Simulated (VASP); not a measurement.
A run of VASP 6.6.1 is set up as follows.

The input INCAR:

```
SYSTEM = K2LiAlH6
PREC     = Accurate       ! precision mode
ENCUT    = 600            ! plane-wave cutoff, eV
EDIFF    = 1E-7           ! SCF threshold, eV
ISMEAR   = 0              ! smearing method
SIGMA    = 0.02           ! smearing width, eV
LREAL    = .False.        ! projectors in reciprocal space
LASPH    = .True.         ! aspherical terms in the spheres
NELM     = 100            ! most SCF steps
ALGO     = Fast           ! electronic algorithm
ISIF     = 3              ! what is computed and relaxed
LWAVE    = .False.        ! write WAVECAR
LCHARG   = .False.        ! write CHGCAR
GGA      = PE             ! functional
IVDW     = 12             ! dispersion correction
IBRION   = 2              ! ionic algorithm
NSW      = 70             ! ionic steps
EDIFFG   = -0.005         ! ionic threshold
```

KPOINTS

```
Automatic mesh
0
Gamma
  6 6 6
  0 0 0
```

Contents of POSCAR:

```
K2LiAlH6
1.0
    0.0000000000      3.9149320482      3.9149320482
    3.9149320482      0.0000000000      3.9149320482
    3.9149320482      3.9149320482      0.0000000000
K Li Al H
2 1 1 6
Direct
    0.7500000000      0.7500000000      0.7500000000
    0.2500000000      0.2500000000      0.2500000000
    0.5000000000      0.5000000000      0.5000000000
    0.0000000000      0.0000000000      0.0000000000
    0.7714411720      0.2285588280      0.2285588280
    0.7714411720      0.2285588280      0.7714411720
    0.2285588280      0.7714411720      0.7714411720
    0.2285588280      0.7714411720      0.2285588280
    0.2285588280      0.2285588280      0.7714411720
    0.7714411720      0.7714411720      0.2285588280
```

Potentials or basis: VASP PAW PBE potentials, release 64 (K_sv, Li_sv, Al, H).

The run is started by

```bash
$ cat potpaw_PBE.64/K_sv/POTCAR potpaw_PBE.64/Li_sv/POTCAR potpaw_PBE.64/Al/POTCAR potpaw_PBE.64/H/POTCAR > POTCAR
$ mpirun -np 1 vasp_std > vasp.out
```

Q: What does it give for the dispersion energy per atom?

A: -0.146 eV.

Q: What does it give for the relaxed cell?

A: a = 5.430 Å, b = 5.430 Å, c = 5.430 Å, α = 60.00°, β = 60.00°, γ = 60.00°.

Final structure:
```cif
data_structure
_symmetry_space_group_name_H-M 'P 1'
_symmetry_Int_Tables_number 1
_cell_length_a 5.4298
_cell_length_b 5.4298
_cell_length_c 5.4298
_cell_angle_alpha 60.000
_cell_angle_beta 60.000
_cell_angle_gamma 60.000
_cell_volume 113.19
loop_
_atom_site_label
_atom_site_type_symbol
_atom_site_fract_x
_atom_site_fract_y
_atom_site_fract_z
_atom_site_occupancy
K1 K 0.75000 0.75000 0.75000 1
K2 K 0.25000 0.25000 0.25000 1
Li1 Li 0.50000 0.50000 0.50000 1
Al1 Al 0.00000 0.00000 0.00000 1
H1 H 0.76884 0.23116 0.23116 1
H2 H 0.76884 0.23116 0.76884 1
H3 H 0.23116 0.76884 0.76884 1
H4 H 0.23116 0.76884 0.23116 1
H5 H 0.23116 0.23116 0.76884 1
H6 H 0.76884 0.76884 0.23116 1
```

The PBE+D3(BJ) cell relaxation behind this (10 atoms in its input) took 11 min on one MPI rank of Intel Xeon Platinum 8488C (Sapphire Rapids). The host was shared with other jobs.
